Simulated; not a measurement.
# InGaN2 (P3m1): reference runs

How does InGaN2 come out in PBE? The cell is run as given and disturbed.

All numbers are computed with an electronic-structure code; they aren't measurements. Logs are shortened: lines on timing, memory, paths and dates and some standing lists are left out, and cuts for length are marked.

### Step 1. The crystal as given

The structure is trigonal, space group P3m1 (No. 156). The conventional cell has a = 3.399 Å, b = 3.399 Å, c = 5.552 Å, α = 90.00°, β = 90.00°, γ = 120.00°. Around In (site symmetry 3m) lie 4 N at 2.13 to 2.20 Å. Ga (site symmetry 3m) has 4 N at 1.94 to 2.05 Å as nearest neighbours. N (site symmetry 3m) has 3 Ga at 2.05 Å and 1 In at 2.20 Å as nearest neighbours. Around N (site symmetry 3m) lie 1 Ga at 1.94 Å and 3 In at 2.13 Å.

The cell comes from a database or a generator and needn't be the stable form of this composition.

### Step 2. Single point, PBE

Input file input.yaml:

```yaml
crystal:
  lattice:
    - [3.3992882054, 0.0, 0.0]
    - [-1.6996441027, 2.9438699407, 0.0]
    - [0.0, 0.0, 5.551613]
  atoms:
    - { symbol: In, position: [0.0, 0.0, 0.998402] }
    - { symbol: Ga, position: [0.6666666667, 0.3333333333, 0.495356] }
    - { symbol: "N", position: [0.0, 0.0, 0.602224] }
    - { symbol: "N", position: [0.6666666667, 0.3333333333, 0.145617] }
hamiltonian:
  xc: pbe
  pseudopotentials: { kind: paw }
kpoints:
  mp_grid: { grid: [9, 9, 5] }
scf:
  occupations: { method: fermi_dirac, width: 0.05 }
output:
  forces: true
  stress: true
  eigenvalues: true
  write_density: true
  write_potential: true
  elf: true
  volumetric_format: npy
```

Potentials or basis: built-in PAW.

Command:

```sh
$ dft run input.yaml --threads 2 --pin off --max-ram 5120MiB --backend cpu --events-out ev --progress --plain --runs-dir out
```

Standard output:

```text
Warning: RAYON_NUM_THREADS=2 ignored (pool sized by the plan → 2); use --threads N
Engine: dft, x86_64-unknown-linux-gnu
Pseudopotentials: kind: paw
Pseudopotential: In, paw, valence charge 13, recommended cutoff 420 eV (normal), In.paw
Pseudopotential: Ga, paw, valence charge 13, recommended cutoff 420 eV (normal), Ga.paw
Pseudopotential: N, paw, valence charge 5, recommended cutoff 420 eV (normal), N.paw
Functional definition: PBE
  parameter kappa = 0.804
  parameter beta = 0.06672455060314922
  exchange = pbe_x(kappa = kappa, mu = beta*pi^2/3)
  correlation = pbe_c(beta = beta)
Crystal: 4 atoms, lattice volume = 55.555 Å³
Basis set: ecut = 420 eV, 1099 PW (Γ), exchange–correlation on 48×48×80 points (8 copies of the dense FFT grid, shifted against one another)
Bands: 22, of which v1, the nominal top of the filled ones, is band 18 counted from 1 (17 counted from 0)
Symmetry: 6 space group operations
Space group: P3m1 (ITA 156), of the structure as read, at distance tolerance 3.8e-5 Å
k-points: 50 of 405 (time reversal used)
Non-local potential: In, projectors of the file, l = 0: 2, l = 1: 2, l = 2: 2, l = 3: 2
Non-local potential: Ga, projectors of the file, l = 0: 2, l = 1: 2, l = 2: 3, l = 3: 1
Non-local potential: N, projectors of the file, l = 0: 2, l = 1: 2, l = 2: 1
PAW form: soft (Blöchl's): semilocal exchange-correlation on the pseudo side does not see the compensation charge
PAW one-centre angular grid: In, 590 points (default); XC on 64 Gauss nodes
PAW one-centre angular grid: Ga, 590 points (default); XC on 64 Gauss nodes
PAW one-centre angular grid: N, 110 points (default); XC on 64 Gauss nodes
Initial density: superposition of atomic densities (neutral atoms: chi_scale 0, normalization atom), corrected by the library's trained network
Initial wavefunctions: pseudopotential atomic-orbital guess
Functional: x = pbe(κ = 0.804, μ = 0.2195149727645171), c = pbe(β = 0.06672455060314922)
SCF iter   1: F=—  HF=-10149.239360 eV  |F-HF|=—  |Δ(HF+E_count)|=         —  Δρ=2.35e-3  dr2=3.61e-3  ethr=1.77e-3  ⟨swp⟩=6.0  Hψ=4813  notcnv=0
preconditioner: auto → Resta (q_TF=auto, 2.538 Å⁻¹)  ε∞=4.8  [insulator: Δε(μ)=0.230 eV  Ē_g=15.371 eV  σ=0.050 eV  W_gap=0.77  n_scr=22 (ndim 8)  ℏωp=29.9 eV  f_vac=0.013  D(μ)=0.03/eV (n_scr^D=0)  ε∞_Penn≈4.8]
SCF iter   2: F=—  HF=-10149.239182 eV  |F-HF|=—  |Δ(HF+E_count)|=   1.78e-4  Δρ=8.00e-4  dr2=3.45e-4  ethr=1.00e-5  ⟨swp⟩=2.1  Hψ=1826  notcnv=0
SCF iter   3: F=—  HF=-10149.239253 eV  |F-HF|=—  |Δ(HF+E_count)|=   7.12e-5  Δρ=4.10e-4  dr2=1.05e-4  ethr=9.59e-7  ⟨swp⟩=2.2  Hψ=1473  notcnv=0
SCF iter   4: F=—  HF=-10149.239305 eV  |F-HF|=—  |Δ(HF+E_count)|=   5.19e-5  Δρ=1.47e-4  dr2=1.85e-5  ethr=2.91e-7  ⟨swp⟩=3.0  Hψ=2001  notcnv=0
SCF iter   5: F=—  HF=-10149.239300 eV  |F-HF|=—  |Δ(HF+E_count)|=   4.83e-6  Δρ=6.07e-5  dr2=2.11e-6  ethr=5.14e-8  ⟨swp⟩=2.3  Hψ=1593  notcnv=0
SCF iter   6: F=-10149.239302 eV  HF=-10149.239302 eV  |F-HF|=7.39e-8  |Δ(HF+E_count)|=   1.83e-6  Δρ=1.31e-5  dr2=7.20e-8  ethr=2.78e-10  ⟨swp⟩=6.7  Hψ=7614  notcnv=0
SCF 1 converged in 6 iterations: F = -10149.239302 eV  dr2 = 7.20e-8
SCF converged after 6 iterations
Free energy (F): -10149.239302 eV
Harris-Foulkes:  -10149.239302 eV  (|F-HF|=7.39e-8)
Internal energy: -10149.238956 eV  (E = F + TS)
E sigma→0 (E₀):  -10149.239129 eV
Entropy (-TS):   -0.000346 eV (-0.087 meV/atom)
Fermi energy:    9.393271 eV
--- Per-component energies (eV) ---
  E_band       = -23.203647
  E_kinetic    = 618.010532
  E_local      = -3303.515306  (includes V_loc(G=0)·N_el)
  E_nonlocal   = 889.419160
  E_hartree    = 1422.687179
  E_xc         = -402.098021
  E_vxc        = -307.292604  (∫ρ·V_xc dr)
  E_paw        = -6405.830018  (= ΣΔE_a)
  E_vpaw       = -765.204049  (= ΣTr[D̂ρ^β])
  E_aug_tail   = 0.000094  (compensation charges beyond the density's cutoff)
  E_ewald      = -2967.912576
  E_smearing   = -0.000346  (= −TS)
  E_closure    = -0.000000  (closes the sum)
  Σ components = -10149.239302   (vs F -10149.239302, Δ=0.00e0)
--- Forces (eV/Å), atoms counted from 1 ---
  atom   1  In     0.00000000     0.00000000    -0.04292425
  atom   2  Ga    -0.00000000    -0.00000000     0.05949165
  atom   3  N      0.00000000     0.00000000     0.03505323
  atom   4  N      0.00000000     0.00000000    -0.05150665
  max |Σ_I F_I| component: 1.14e-4 eV/Å
--- Stress (GPa, compression-positive) ---
       -0.187055       0.000000      -0.000000
        0.000000      -0.187055       0.000000
       -0.000000       0.000000       0.356392
  P = ⅓ Tr σ = -0.0059 GPa (-0.059 kbar)
--- Band table (eV; the first three rows and the last of 50) ---
  k-point 0: bands = ["-5.8544", "-5.6153", "-4.4414", "-4.4414", "-4.3700", "-4.3008", "-4.3008", "-4.1163", "-4.1163", "-3.7574", "-3.7574", "-2.4570", "2.8809", "8.0960", "8.0960", "8.9498", "9.2360", "9.2360", "9.4702", "12.4036", "16.6383", "18.1675"]
  k-point 1: bands = ["-5.8184", "-5.5887", "-4.4418", "-4.4418", "-4.3045", "-4.3045", "-4.2981", "-4.1115", "-4.1115", "-3.7586", "-3.7586", "-2.7881", "3.4291", "7.7685", "8.1638", "8.1638", "9.1609", "9.1609", "10.5371", "12.4131", "16.3596", "18.1781"]
  k-point 2: bands = ["-5.7675", "-5.5360", "-4.4421", "-4.4421", "-4.3107", "-4.3107", "-4.1036", "-4.1036", "-4.0365", "-3.7607", "-3.7607", "-3.4248", "4.6869", "6.2981", "8.3036", "8.3036", "9.0108", "9.0108", "11.5296", "12.3688", "15.8195", "17.8371"]
  k-point 49: bands = ["-5.8026", "-5.3891", "-4.3729", "-4.3366", "-4.3323", "-4.2933", "-3.9955", "-3.9337", "-3.8503", "-3.8131", "-2.4275", "-1.6685", "3.3904", "4.0895", "5.2362", "6.0745", "7.4289", "7.9528", "14.5272", "14.7220", "14.9516", "16.1929"]
```

It took 2.6 s on 2 threads of AMD EPYC 7B13 (Zen 3), shared host; peak memory 0.46 GiB.

What came out:

| Property | Result |
| --- | --- |
| Free energy | -10149.2393 eV |
| Pressure | 0.0 GPa |
| Largest force | 0.059 eV/Å |
| Band gap on the k mesh | 0.23 eV, direct |

Forces on the atoms (eV/Å):
```
In   0.000  0.000 -0.043
Ga   0.000  0.000  0.059
N    0.000  0.000  0.035
N    0.000  0.000 -0.052
```

Stress tensor (GPa, compression positive):
```
-0.19  0.00  0.00
 0.00 -0.19  0.00
 0.00  0.00  0.36
```

Levels at points of the mesh, in eV from the valence-band top:
```csv
k point,band 16,band 17,band 18,band 19,band 20,band 21
"(0.00, 0.00, 0.00)",-0.29,0.00,0.00,0.23,3.17,7.40
```

Caveat: odd divisions of the mesh miss points on the zone boundary, where band edges often lie, so the gap on the mesh can be too wide; the pressure holds a Pulay correction of +0.4 GPa for the finite cutoff; spin-orbit coupling is left out, which moves the levels of the heavy elements.

### Step 3. Single point, PBE (atoms moved at random, drawn with an rms of 0.05 Å)

Input file input.yaml:

```yaml
crystal:
  lattice:
    - [3.3992882054, 0.0, 0.0]
    - [-1.6996441027, 2.9438699407, 0.0]
    - [0.0, 0.0, 5.551613]
  atoms:
    - { symbol: In, position: [-0.008405, -0.003009, 0.995534] }
    - { symbol: Ga, position: [0.666117, 0.315753, 0.491208] }
    - { symbol: "N", position: [0.01377, 0.011188, 0.599576] }
    - { symbol: "N", position: [0.670983, 0.339961, 0.14601] }
hamiltonian:
  xc: pbe
  pseudopotentials: { kind: paw }
kpoints:
  mp_grid: { grid: [9, 9, 5] }
scf:
  occupations: { method: fermi_dirac, width: 0.05 }
output:
  forces: true
  stress: true
  eigenvalues: true
  write_density: true
  write_potential: true
  elf: true
  volumetric_format: npy
```

Potentials or basis: built-in PAW.

Command:

```sh
$ dft run input.yaml --threads 2 --pin off --max-ram 5120MiB --backend cpu --events-out ev --progress --plain --runs-dir out
```

Wall time 9.4 s (2 threads of AMD EPYC 7B13 (Zen 3), shared host); peak memory 0.6 GiB.

It converged, with:

```yaml
Free_energy: -10149.2002 eV
Pressure: 0.3 GPa
Largest_force: 0.630 eV/Å
Band_gap_on_the_k_mesh: 0.22 eV, direct
```

Forces on the atoms (eV/Å):
```
In   0.296  0.299 -0.035
Ga  -0.038  0.550  0.306
N   -0.042 -0.507  0.128
N   -0.217 -0.342 -0.398
```

Stress tensor (GPa, compression positive):
```
-0.71 -0.67 -0.62
-0.67  0.17 -1.03
-0.62 -1.03  1.35
```

Levels at points of the mesh, in eV from the valence-band top:
```
           k point  band 14  band 15  band 16  band 17  band 18  band 19  band 20  band 21  band 22
(0.00, 0.00, 0.00)    -1.31    -1.00    -0.34    -0.04     0.00     0.22     3.18     7.34     8.70
```

Caveat: odd divisions of the mesh miss points on the zone boundary, where band edges often lie, so the gap on the mesh can be too wide; the pressure holds a Pulay correction of +0.4 GPa for the finite cutoff; spin-orbit coupling is left out, which moves the levels of the heavy elements.
